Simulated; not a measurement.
# LaSe (Pm-3m): convergence test of the plane-wave cutoff, by script

How high a cutoff does LaSe (Pm-3m) need? A script is to give a convergence test of the plane-wave cutoff; the system is LaSe (Pm-3m).

All numbers are computed with an electronic-structure code through its Python package. Level of theory: DFT PBE, plane waves, PAW.

### Step 1. The system

It takes space group Pm-3m (No. 221, cubic). Conventional cell: a = 3.714 Å, b = 3.714 Å, c = 3.714 Å, α = 90.00°, β = 90.00°, γ = 90.00°. La (site symmetry m-3m) is surrounded by 8 Se at 3.22 Å. Se (site symmetry m-3m) has 8 La at 3.22 Å as nearest neighbours.

No structure file is read: the coordinates are typed or built in the script.

### Step 2. The code

lase.py reads:

```python
import dft as az
import matplotlib.pyplot as plt

lattice = az.Lattice.of(
    [3.713578, 0.0, 0.0],
    [0.0, 3.713578, 0.0],
    [0.0, 0.0, 3.713578],
)
sites = [
    ("La", [0.0, 0.0, 0.0]),
    ("Se", [0.5, 0.5, 0.5]),
]
cell = az.Crystal(lattice=lattice)
for symbol, position in sites:
    cell = cell.atom(symbol, position)

calc = cell.calculation()
calc = calc.functional("PBE")
calc = calc.kpoints(7, 7, 7).occupations(az.OccupationsMethod.FERMI_DIRAC, width=0.15)
calc = calc.scf(tolerance=1e-08)

rows = []
for value in [250, 325, 400, 475, 550]:
    data = calc.basis(value).run(threads=1).report
    rows.append((value, data["free_energy_ev"] / len(data["lattice"]["sites"]), data["n_iterations"], data["n_pw"]))

print(" cutoff (eV)   F/atom (eV)    iterations   plane waves")
for row in rows:
    print(f"{str(row[0]):>12s}  {row[1]:12.5f}  {row[2]:12d}  {row[3]:12d}")

for row in rows[:-1]:
    shift = 1000 * (row[1] - rows[-1][1])
    print(f"{row[0]}: {shift:+.2f} meV/atom" + ("  (within 5 meV)" if abs(shift) < 5 else ""))
plt.figure(figsize=(4.5, 3))
plt.plot([str(row[0]) for row in rows], [1000 * (row[1] - rows[-1][1]) for row in rows], "o-")
plt.xlabel("cutoff (eV)")
plt.ylabel("F - F(last) (meV/atom)")
plt.tight_layout()
plt.savefig("ecut.png", dpi=100)
```

### Step 3. The calls as engine input

The package turns the script's settings into the engine's input (first run):

```yaml
crystal:
  lattice:
    - [3.713578, 0.0, 0.0]
    - [0.0, 3.713578, 0.0]
    - [0.0, 0.0, 3.713578]
  atoms:
    - { symbol: La, position: [0.0, 0.0, 0.0] }
    - { symbol: Se, position: [0.5, 0.5, 0.5] }
basis:
  ecutwfc: 250.0
kpoints:
  mp_grid:
    grid: [7, 7, 7]
hamiltonian:
  xc: pbe
scf:
  convergence:
    dr2_threshold: 1.0e-08
  occupations:
    method: fermi_dirac
    width: 0.15
```

### Step 4. The run

Command:

```bash
$ python lase.py
```

Output:

```text
DeckWarning: basis.ecutwfc = 250 eV is below the records' recommended 420 eV, and the density's cutoff is lower with it unless basis.ecutrho_ratio is high enough to keep the records' density cutoff: compare with a run at a higher cutoff
DeckWarning: basis.ecutwfc = 325 eV is below the records' recommended 420 eV, and the density's cutoff is lower with it unless basis.ecutrho_ratio is high enough to keep the records' density cutoff: compare with a run at a higher cutoff
DeckWarning: basis.ecutwfc = 400 eV is below the records' recommended 420 eV, and the density's cutoff is lower with it unless basis.ecutrho_ratio is high enough to keep the records' density cutoff: compare with a run at a higher cutoff
 cutoff (eV)   F/atom (eV)    iterations   plane waves
         250   -5861.05047             7           461
         325   -5861.36217             7           691
         400   -5861.37007             7           925
         475   -5861.37037             7          1213
         550   -5861.37051             7          1503
250: +320.04 meV/atom
325: +8.33 meV/atom
400: +0.43 meV/atom  (within 5 meV)
475: +0.13 meV/atom  (within 5 meV)
```

(Warnings from the package without file and line.)

Wall time 7 s (1 thread, shared host).

### Step 5. Inputs of later runs

The engine's inputs for some of the other runs:

Run 2, against run 1:

```diff
@@ -10 +10 @@
-  ecutwfc: 250.0
+  ecutwfc: 325.0
```

Run 3, against run 1:

```diff
@@ -10 +10 @@
-  ecutwfc: 250.0
+  ecutwfc: 400.0
```

Run 4, against run 1:

```diff
@@ -10 +10 @@
-  ecutwfc: 250.0
+  ecutwfc: 475.0
```

Lines on the test bed's own set-up are left out of the output.

### Step 6. The runs side by side

From the records of these 5 runs:

```csv
run,cutoff (eV),energy from run 5 (meV/atom),SCF cycles,CPU time (s)
1,250,320.04,7,0.71
2,325,8.33,7,0.71
3,400,0.43,7,0.97
4,475,0.13,7,1.2
5,550,0.00,7,1.3
```

Energies are free energies F = E - TS of the smeared occupations. 

### Step 7. Outcome

| quantity | value |
| --- | --- |
| runs compared | 5 |
| last run but one, from the last | +0.13 meV/atom |
| within 5 meV/atom of the last run from | 400 |

In words: From 400 eV on it stays within 5 meV an atom of the value at 550 eV; the first row (250 eV) is off by 320.0 meV and the last but one by 0.13 meV. The energy falls steadily, as expected when plane waves are added. The mesh is modest for a metal, so energies can be off by several to tens of meV an atom and pressures by half a GPa or more; differences at equal mesh fare better. A Fermi-Dirac width this large means warm electrons, whose thermal share enters the free energy. This cell is a computed structure, which may not be the phase found in nature. Shifts are counted from the last row, which is itself no proven limit.
